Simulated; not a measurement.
LuBi2O4Cl (started from an entry of an open crystallographic database) at its r2SCAN+rVV10 geometry, run in a plane-wave code at 3 levels of theory. Spin-unpolarised throughout; all numbers are computed.

The r2SCANh input:
```yaml
crystal:
  lattice:
    - [3.8173748263, 0.0, 0.0]
    - [0.0, 3.8173748263, 0.0]
    - [0.0, 0.0, 8.8435387462]
  atoms:
    - { symbol: Lu, position: [0.0, 0.0, 0.0] }
    - { symbol: Bi, position: [0.5, 0.5, 0.7213972496] }
    - { symbol: Bi, position: [0.5, 0.5, 0.2786027504] }
    - { symbol: Cl, position: [0.0, 0.0, 0.5] }
    - { symbol: O, position: [0.5, 0.0, 0.8484371399] }
    - { symbol: O, position: [0.0, 0.5, 0.8484371399] }
    - { symbol: O, position: [0.5, 0.0, 0.1515628601] }
    - { symbol: O, position: [0.0, 0.5, 0.1515628601] }
kpoints:
  mp_grid: { grid: [4, 4, 2] }
  band_path:
    path:
      - [0.0, 0.0, 0.0]
      - [0.0, 0.5, 0.0]
      - [0.5, 0.5, 0.0]
      - [0.0, 0.0, 0.5]
      - [0.0, 0.5, 0.5]
      - [0.5, 0.5, 0.5]
    npoints: 1
hamiltonian:
  xc: r2scanh
scf:
  occupations: { method: fixed }
  n_extra_bands: 6
output:
  forces: true
  stress: true
  eigenvalues: true
```

Main results, then, where recorded, the levels near the gap in eV from the Fermi energy (columns number the bands from 0), one row a point of the path (Γ, X, M, Z, R, A):
```
Crystal: 8 atoms, lattice volume = 128.871 Å³
Symmetry: 16 space group operations
Space group: P4/mmm (ITA 123)
```
```
Basis set: ecut = 500 eV, 3233 PW (Γ)
k-points: 12 of 32
SCF 1 stopped early in 5 iterations: F = -42930.946563 eV  dr2 = 7.41e-5
SCF 2 converged in 8 iterations: F = -42926.186122 eV  dr2 = 4.54e-8
hybrid outer 1: dexx = +2.230e-3 eV, tail = 8.14e-6 eV
SCF 3 converged in 3 iterations: F = -42926.186056 eV  dr2 = 3.41e-9
hybrid outer 2: dexx = +4.564e-8 eV, tail = 9.42e-9 eV, Δε = 6.37e-4 eV, ΔF = 2.35e-3 eV/Å
Free energy (F): -42926.186056 eV
Fermi energy:    9.276896 eV
--- Forces (eV/Å), atoms counted from 1 ---
  atom   1  Lu      0.00000      0.00000      0.00000
  atom   2  Bi      0.00000      0.00000      0.26395
  atom   3  Bi      0.00000      0.00000    -0.26395
  atom   4  Cl      0.00000      0.00000      0.00000
  atom   5  O       0.00000      0.00000    -0.13024
  atom   6  O       0.00000      0.00000    -0.13024
  atom   7  O       0.00000      0.00000      0.13024
  atom   8  O       0.00000      0.00000      0.13024
--- Stress (GPa, compression-positive) ---
        0.236643       0.000000       0.000000
        0.000000       0.236643       0.000000
        0.000000       0.000000       0.597047
  P = ⅓ Tr σ = 0.3568 GPa (3.568 kbar)
```
```tsv
band_38	band_39	band_40	band_41	band_42	band_43	band_44	band_45
-1.480	-0.893	-0.893	-0.846	-0.192	2.530	5.284	6.927
-1.641	-1.589	-1.424	-0.381	-0.339	4.314	6.260	6.444
-1.916	-1.117	-0.924	-0.760	-0.102	5.168	5.168	5.308
-1.444	-0.892	-0.892	-0.853	-0.634	3.129	4.551	6.965
-1.717	-1.713	-1.643	-0.988	0.000	5.071	6.095	6.513
-2.104	-1.117	-0.924	-0.760	-0.102	4.920	4.920	6.532
```

With r2SCANh the valence top lies at R and the conduction bottom at Γ, 2.53 eV higher; the smallest vertical gap, at Γ, is 2.72 eV.

Problem. In the first input these blocks are replaced (the band path and keys that only write files left aside):
```yaml
hamiltonian:
  xc: hse06
```
What comes out?

Solution.
```
Basis set: ecut = 420 eV, 2509 PW (Γ)
k-points: 12 of 32
SCF 1 stopped early in 5 iterations: F = -42880.699741 eV  dr2 = 1.07e-5
Exchange kernel: α = 0.2500, screened, ω = 0.2079 Å⁻¹, Wigner–Seitz truncation, v(0) = 1033.7900 eV·Å³, q-mesh 4×4×2
SCF 2 stopped early in 8 iterations: F = -42887.791754 eV  dr2 = 4.98e-6
hybrid outer 1: dexx = +4.098e-2 eV, tail = 5.88e-4 eV
SCF 3 converged in 5 iterations: F = -42887.790136 eV  dr2 = 1.47e-9
hybrid outer 2: dexx = +3.604e-6 eV, tail = 1.42e-7 eV, Δε = 6.96e-3 eV, ΔF = 1.66e-2 eV/Å
SCF 4 converged in 2 iterations: F = -42887.790136 eV  dr2 = 6.84e-10
hybrid outer 3: dexx = +2.778e-9 eV, tail = 1.70e-9 eV, Δε = 9.15e-5 eV, ΔF = 2.58e-4 eV/Å
Free energy (F): -42887.790136 eV
Fermi energy:    9.240129 eV
--- Forces (eV/Å), atoms counted from 1 ---
  atom   1  Lu      0.00000      0.00000      0.00000
  atom   2  Bi      0.00000      0.00000      0.32693
  atom   3  Bi      0.00000      0.00000    -0.32693
  atom   4  Cl      0.00000      0.00000      0.00000
  atom   5  O       0.00000      0.00000    -0.22251
  atom   6  O       0.00000      0.00000    -0.22251
  atom   7  O       0.00000      0.00000      0.22251
  atom   8  O       0.00000      0.00000      0.22251
--- Stress (GPa, compression-positive) ---
        0.771955       0.000000       0.000000
        0.000000       0.771955       0.000000
        0.000000       0.000000       1.196808
  P = ⅓ Tr σ = 0.9136 GPa (9.136 kbar)
```
```tsv
band_38	band_39	band_40	band_41	band_42	band_43	band_44	band_45
-1.636	-1.110	-1.110	-1.063	-0.267	2.454	5.255	6.928
-1.924	-1.723	-1.594	-0.419	-0.352	4.239	6.279	6.460
-1.992	-1.312	-1.002	-0.836	-0.359	5.134	5.134	5.317
-1.588	-1.109	-1.109	-1.070	-0.759	3.034	4.553	6.962
-2.048	-1.907	-1.775	-1.071	0.000	4.989	6.084	6.510
-2.237	-1.312	-1.002	-0.836	-0.359	4.878	4.878	6.520
```
The HSE06 gap is indirect, 2.45 eV (R to Γ), below the direct gap of 2.72 eV at Γ. With the atoms held, the mean pressure is +0.9 GPa (compression positive). (The program warns that its thresholds are loose for a hybrid's stress.)

Problem. In the first input these blocks are replaced (the band path and keys that only write files left aside):
```yaml
crystal:
  # lattice and atoms as above
  host: atoms
hamiltonian:
  xc:
    exchange: pbe
    correlation: pbe
    exx: { coeff: inverse_dielectric }
```
What comes out?

Solution.
```
ε∞ on k-mesh 4×4×2 of a primitive cell: xx 5.7739, yy 5.7739, zz 5.2106; 3/Tr ε∞, of that cell with its empty space = 0.17901518803232375
Basis set: ecut = 420 eV, 2509 PW (Γ)
k-points: 12 of 32
SCF 1 stopped early in 4 iterations: F = -42880.696771 eV  dr2 = 1.64e-4
SCF 2 stopped early in 8 iterations: F = -42880.096288 eV  dr2 = 2.03e-6
hybrid outer 1: dexx = +2.065e-2 eV, tail = 1.72e-4 eV
SCF 3 converged in 5 iterations: F = -42880.095711 eV  dr2 = 3.42e-10
hybrid outer 2: dexx = +9.618e-7 eV, tail = 3.35e-8 eV, Δε = 3.62e-3 eV, ΔF = 9.61e-3 eV/Å
SCF 4 converged in 2 iterations: F = -42880.095711 eV  dr2 = 1.33e-10
hybrid outer 3: dexx = +4.596e-10 eV, tail = 3.05e-10 eV, Δε = 3.92e-5 eV, ΔF = 1.60e-4 eV/Å
Free energy (F): -42880.095711 eV
Fermi energy:    9.196771 eV
--- Forces (eV/Å), atoms counted from 1 ---
  atom   1  Lu      0.00000      0.00000      0.00000
  atom   2  Bi      0.00000      0.00000      0.10107
  atom   3  Bi      0.00000      0.00000    -0.10107
  atom   4  Cl      0.00000      0.00000      0.00000
  atom   5  O       0.00000      0.00000    -0.13830
  atom   6  O       0.00000      0.00000    -0.13830
  atom   7  O       0.00000      0.00000      0.13830
  atom   8  O       0.00000      0.00000      0.13830
--- Stress (GPa, compression-positive) ---
        2.021957       0.000000       0.000000
        0.000000       2.021957       0.000000
        0.000000       0.000000       2.169357
  P = ⅓ Tr σ = 2.0711 GPa (20.711 kbar)
```
```tsv
band_38	band_39	band_40	band_41	band_42	band_43	band_44	band_45
-1.548	-0.994	-0.994	-0.957	-0.238	2.657	5.452	7.100
-1.783	-1.655	-1.504	-0.401	-0.346	4.436	6.452	6.629
-1.969	-1.208	-0.957	-0.796	-0.228	5.334	5.334	5.483
-1.504	-0.993	-0.993	-0.965	-0.712	3.232	4.766	7.140
-1.888	-1.775	-1.728	-1.037	0.000	5.199	6.264	6.680
-2.154	-1.208	-0.958	-0.796	-0.228	5.082	5.082	6.697
```
The DDH-PBE0 gap is indirect, 2.66 eV (R to Γ), below the direct gap of 2.89 eV at Γ. With the atoms held, the mean pressure is +2.1 GPa (compression positive). The stress of a hybrid is loosely converged here.

Totals of different functionals can't be compared.

Spin-orbit coupling is left out; in compounds of Pb, Bi, Tl or Hg it can lower a gap by up to about 1 eV, split its edges or invert the bands.

The meshes of the hybrids are coarse, so their gaps aren't converged to the digits shown.

Time and hardware: 7 timed runs behind this (inputs of 8 atoms) took 3.9 to 48 s of wall time each (median 32 s), on 4 threads of Intel Xeon 6975P-C (Granite Rapids). Among them: PBE band structure, 3.9 s; r2SCAN+rVV10 relaxation, 30 s; HSE06 single point, 36 s; r2SCANh single point, 43 s. Launch command: `dft run input.yaml --threads 4 --pin off --max-ram 7372MiB --backend cpu --events-out ev --progress --plain --runs-dir out`. The times give a sense of scale, and aren't a controlled comparison. The machines were shared, so the times are rough. The program was a development build.
